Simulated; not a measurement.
# SrWO4 (I4_1/a): an equation of state far from equilibrium

One table from this session's results is given with a row withheld; the runs are named, their logs left out.

Computed with an electronic-structure code (DFT PBE, scalar-relativistic, plane waves, PAW, unless a step's input says otherwise).

## The system as given

Symmetry: I4_1/a, No. 88, tetragonal system. The conventional cell has a = 5.487 Å, b = 5.487 Å, c = 12.132 Å, α = 90.00°, β = 90.00°, γ = 90.00°. Sr (site symmetry -4) has 8 O at 2.61 to 2.65 Å as nearest neighbours. W (site symmetry -4) has 4 O at 1.80 Å as nearest neighbours. O (site symmetry 1) has 1 W at 1.80 Å as nearest neighbours.

Structure file:

```
CELL_PARAMETERS angstrom
-2.74369 2.74369 6.06615
2.74369 -2.74369 6.06615
2.74369 2.74369 -6.06615
ATOMIC_POSITIONS crystal
Sr 0.75000 0.25000 0.50000
Sr 0.00000 0.00000 0.00000
W 0.25000 0.75000 0.50000
W 0.50000 0.50000 0.00000
O 0.44477 0.81837 0.09976
O 0.56837 0.96861 0.87359
O 0.09501 0.69477 0.12641
O 0.71861 0.34501 0.90024
O 0.03139 0.90499 0.59976
O 0.65499 0.55523 0.37359
O 0.18163 0.28139 0.62641
O 0.30523 0.43163 0.40024
```

This cell comes from an earlier session at PBE: 15.222 Å³/atom at 0.01 GPa, on a 6×6×6 mesh.

Set-up of the first run:

Contents of input.yaml:

```yaml
crystal:
  lattice:
    - [-2.706603662, 2.706603662, 5.9841687901]
    - [2.706603662, -2.706603662, 5.9841687901]
    - [2.706603662, 2.706603662, -5.9841687901]
  atoms:
    - { symbol: Sr, position: [0.75, 0.25, 0.5] }
    - { symbol: Sr, position: [0.0, 0.0, 0.0] }
    - { symbol: W, position: [0.25, 0.75, 0.5] }
    - { symbol: W, position: [0.5, 0.5, 0.0] }
    - { symbol: O, position: [0.4447732617, 0.8183651824, 0.0997594395] }
    - { symbol: O, position: [0.5683651824, 0.9686057428, 0.8735919207] }
    - { symbol: O, position: [0.0950138221, 0.6947732617, 0.1264080793] }
    - { symbol: O, position: [0.7186057428, 0.3450138221, 0.9002405605] }
    - { symbol: O, position: [0.0313942572, 0.9049861779, 0.5997594395] }
    - { symbol: O, position: [0.6549861779, 0.5552267383, 0.3735919207] }
    - { symbol: O, position: [0.1816348176, 0.2813942572, 0.6264080793] }
    - { symbol: O, position: [0.3052267383, 0.4316348176, 0.4002405605] }
basis:
  ecutwfc: 420
  ecutrho_ratio: 4
kpoints:
  mp_grid: { grid: [6, 6, 6] }
hamiltonian:
  xc: pbe
scf:
  occupations: { method: gaussian, width: 0.05 }
output:
  forces: true
  stress: true
  eigenvalues: true
relax:
  f_tol: 0.01
  max_steps: 40
  cell: { stress_tol: 0.1, fix: [volume] }
```

The run is started by

```sh
> dft run input.yaml --threads 4 --pin off --max-ram 10240MiB --backend cpu --events-out ev --progress --plain --runs-dir out
```

Among the steps run: Volume × 0.96; Volume × 1.04; Volume × 0.92; Volume × 0.88; Volume × 0.84; Volume × 0.8.

One of the session's tables, all rows but one given; the rest of the session is left out.

It belongs to the step «The curve». 

| volume (Å³/atom) | energy above the lowest (meV/atom) | pressure (GPa) | gap on the mesh (eV) |
| --- | --- | --- | --- |
| 12.177 | 181.2 | 23.4 | 4.36 |
| 12.786 | ? | ? | ? |
| 13.395 | 54.9 | 10.9 | 4.43 |
| 14.004 | 22.5 | 6.4 | 4.43 |
| 14.613 | 5.2 | 2.8 | 4.44 |
| 15.222 | 0.0 | 0.0 | 4.45 |
| 15.830 | 4.4 | -2.2 | 4.46 |

Q: Estimate the row for volume (Å³/atom) = 12.786 from the others.

Worked estimate for «energy above the lowest (meV/atom)». A straight line through the neighbours (12.177, 181.2) and (13.395, 54.9) gives 181.2 + (54.9 − 181.2) × (12.786 − 12.177) / (13.395 − 12.177) = 118.0; a parabola fitted to 3 rows on both sides gives 107.8.

As computed: energy above the lowest (meV/atom): 106.2; pressure (GPa): 16.4; gap on the mesh (eV): 4.42. In «energy above the lowest (meV/atom)» the line misses by +11.8 and the parabola by +1.6.

To keep in mind: Other structures may be lower in enthalpy at these pressures.

Wall-clock times with 12 atoms in the input, where recorded: PBE fixed-volume relaxation (6 runs), 44 to 64 s each; PBE cell relaxation, 1.9 min. They ran on 4 threads of Arm Neoverse N1. The times give a sense of scale, and aren't a controlled comparison. The hosts were shared, and the program was a development build.
